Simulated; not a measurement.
Ta2O5:

```
Ta O
1.0
     3.84141    0.00000    0.00000
     0.00000    3.86272    0.00000
    -1.81894    0.00000    6.52896
Ta O
2 5
Cartesian
  0.9667 0.0000 1.3625
  1.0558 0.0000 5.1665
  1.0112 0.0000 3.2645
  2.8771 0.0000 0.8447
  -0.8547 0.0000 5.6843
  0.9311 1.9314 1.3167
  1.0914 1.9314 5.2123
```

The cell comes from a database or a generator and needn't be the stable form of this composition.

Base run:

| Quantity | Value |
| --- | --- |
| Program | unnamed code |
| Functional | PBE |
| Potentials or basis | built-in PAW |
| Cutoff | 420 eV (not typed: the program's choice for these potentials) |
| k mesh | 5 × 5 × 3 |
| Occupations | fermi-dirac, width 0.05 eV |
| Spin | no spin polarisation |

Its results: band gap on the k mesh 2.39 eV, indirect (least direct gap 2.91 eV); pressure 4.2 GPa; largest force 0.061 eV/Å.

Problem. The run is repeated on the same cell with these changes: functional from PBE to PBEsol; k mesh from 5 × 5 × 3 to 7 × 7 × 4. What comes out?

Solution. Band gap on the k mesh 2.24 eV, indirect (least direct gap 2.83 eV); pressure -1.2 GPa; largest force 0.110 eV/Å.

Several settings changed at once, so the effect can't be laid on one alone.

Caveats: spin-orbit coupling is left out, which moves the levels of the heavy elements; odd divisions of the mesh miss points on the zone boundary, where band edges often lie, so the gap on the mesh can be too wide (some runs); the density of states is complete only up to the lowest level of the last band computed (some runs); the k mesh misses the band edges, so the gap on the mesh is wider than the one along the path (some runs); the PAW data sets come from PBE, with cores solved anew for the run's functional, which leaves a small shift of forces and pressure (some runs).

Of two timed runs behind this (inputs of 7 atoms), the shorter needed 4.8 s of wall time and the longer 6.5 s, on 4 threads of Arm Neoverse V1 or Arm Neoverse V2. Of these: PBEsol band structure, 6.5 s. Launch command: `dft run input.yaml --threads 4 --pin off --max-ram 11264MiB --backend cpu --events-out ev --progress --plain --runs-dir out`. The hosts were shared, and the program was a development build.
